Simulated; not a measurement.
Method: DFT PBEsol, scalar-relativistic, plane waves, PAW.

Structure of Mg2C3:

```xyz
5
Lattice="2.3986 -2.3274 0.0029 2.3986 2.3274 0.0029 -1.2126 0.0000 4.8284" Properties=species:S:1:pos:R:3 pbc="T T T"
Mg    3.6401    0.0000    0.9686
Mg   -0.0555    0.0000    3.8656
C     1.1217    0.0000    1.2707
C     2.4628    0.0000    3.5636
C     1.7923    0.0000    2.4171
```

Settings: cutoff 420 eV, Γ-centred mesh 8×8×6 on the computed 5-atom cell, Gaussian smearing of 0.02 eV; no spin polarisation.

Levels along Γ–A–I2 | I–M2–Γ–Y | L2–Γ–V2, in eV from a zero inside the gap, sorted by energy at each point. Points in fractions of the primitive reciprocal vectors: Γ (0.000 0.000 0.000), A (0.000 0.000 0.500), I2 (-0.442 0.442 0.500), I (-0.558 -0.442 0.500), M2 (-0.500 -0.500 0.500), Y (-0.500 0.500 0.000), L2 (-0.500 0.000 0.500), V2 (-0.500 0.000 0.000).
```tsv
point	k (1/Å, with 2π)	band 13	band 14	band 15	band 16	band 17	band 18	band 19
Γ	0.000	-4.21	-3.79	-2.34	-1.56	2.62	2.69	3.23
-	0.093	-4.22	-3.83	-2.31	-1.52	2.39	2.95	3.20
-	0.186	-4.25	-3.93	-2.23	-1.43	2.19	3.10	3.25
-	0.279	-4.28	-4.09	-2.12	-1.30	2.08	2.97	3.49
-	0.372	-4.32	-4.27	-2.00	-1.14	2.05	2.83	3.61
-	0.465	-4.45	-4.36	-1.90	-0.99	2.12	2.71	3.56
-	0.557	-4.59	-4.38	-1.84	-0.88	2.23	2.62	3.41
A	0.650	-4.64	-4.39	-1.82	-0.84	2.30	2.58	3.32
-	0.821	-4.78	-4.57	-1.61	-0.85	2.20	2.46	3.56
-	0.991	-5.14	-4.87	-1.32	-0.94	2.00	2.42	4.01
-	1.161	-5.57	-5.12	-1.27	-1.17	1.78	2.63	4.53
-	1.332	-5.94	-5.36	-1.55	-1.50	1.55	2.95	4.79
-	1.502	-6.03	-5.60	-2.07	-1.92	1.37	3.23	4.33
-	1.673	-5.80	-5.71	-2.72	-2.40	1.27	3.11	4.22
I2	1.843	-5.94	-5.15	-3.42	-2.79	1.23	2.78	4.53
I	1.843	-5.94	-5.15	-3.42	-2.79	1.23	2.78	4.53
-	1.865	-5.95	-5.07	-3.50	-2.82	1.23	2.75	4.57
-	1.888	-5.96	-5.00	-3.59	-2.85	1.23	2.72	4.60
-	1.910	-5.97	-4.93	-3.66	-2.88	1.23	2.70	4.63
-	1.933	-5.98	-4.88	-3.73	-2.90	1.23	2.69	4.65
-	1.955	-5.98	-4.83	-3.78	-2.91	1.23	2.67	4.67
-	1.978	-5.98	-4.80	-3.81	-2.92	1.23	2.67	4.68
M2	2.000	-5.98	-4.79	-3.82	-2.93	1.23	2.66	4.68
-	2.193	-5.99	-4.71	-3.72	-2.79	1.40	2.63	4.67
-	2.386	-5.95	-4.54	-3.44	-2.56	1.95	2.78	4.62
-	2.578	-5.84	-4.37	-2.99	-2.37	2.75	3.20	4.50
-	2.771	-5.53	-4.22	-2.46	-2.19	2.52	4.18	4.25
-	2.964	-4.94	-4.08	-2.05	-1.96	1.93	3.71	4.65
-	3.157	-4.43	-3.90	-2.17	-1.64	1.94	3.34	3.71
Γ	3.349	-4.21	-3.79	-2.34	-1.56	2.62	2.69	3.23
-	3.542	-4.51	-3.87	-2.24	-1.65	2.30	2.82	3.85
-	3.735	-5.03	-4.02	-2.35	-1.91	2.41	3.16	4.24
-	3.928	-5.40	-4.16	-2.80	-2.21	2.72	3.46	3.79
-	4.121	-5.56	-4.30	-3.29	-2.38	2.37	3.11	3.44
-	4.314	-5.71	-4.44	-3.49	-2.33	1.70	2.17	3.03
-	4.506	-6.03	-4.54	-3.37	-2.14	1.10	1.43	2.51
Y	4.699	-6.25	-4.58	-3.24	-2.03	0.84	1.17	2.27
L2	4.699	-4.92	-3.98	-2.14	-1.08	1.31	3.00	4.95
-	4.850	-4.88	-3.98	-2.27	-1.16	1.56	2.99	4.94
-	5.002	-4.78	-3.98	-2.54	-1.31	2.04	3.00	4.86
-	5.153	-4.66	-3.94	-2.67	-1.50	2.28	3.15	4.68
-	5.304	-4.60	-3.89	-2.49	-1.68	2.16	3.26	4.48
-	5.456	-4.54	-3.87	-2.20	-1.75	1.98	3.17	4.14
-	5.607	-4.34	-3.83	-2.25	-1.61	2.12	3.06	3.56
Γ	5.758	-4.21	-3.79	-2.34	-1.56	2.62	2.69	3.23
-	5.894	-4.34	-3.84	-2.26	-1.59	2.38	2.88	3.55
-	6.031	-4.52	-3.93	-2.22	-1.69	2.48	2.92	4.07
-	6.167	-4.63	-4.01	-2.55	-1.63	2.81	3.01	4.29
-	6.304	-4.79	-4.06	-3.07	-1.45	2.69	3.53	4.22
-	6.440	-5.04	-4.06	-3.55	-1.23	2.44	3.82	4.44
-	6.576	-5.37	-4.05	-3.89	-1.06	2.20	3.81	4.99
V2	6.713	-5.63	-4.02	-4.02	-0.99	2.11	3.79	5.43
```

Cost: 1 run of about 2.4 core-minutes, on Arm Neoverse N1 (shared hosts).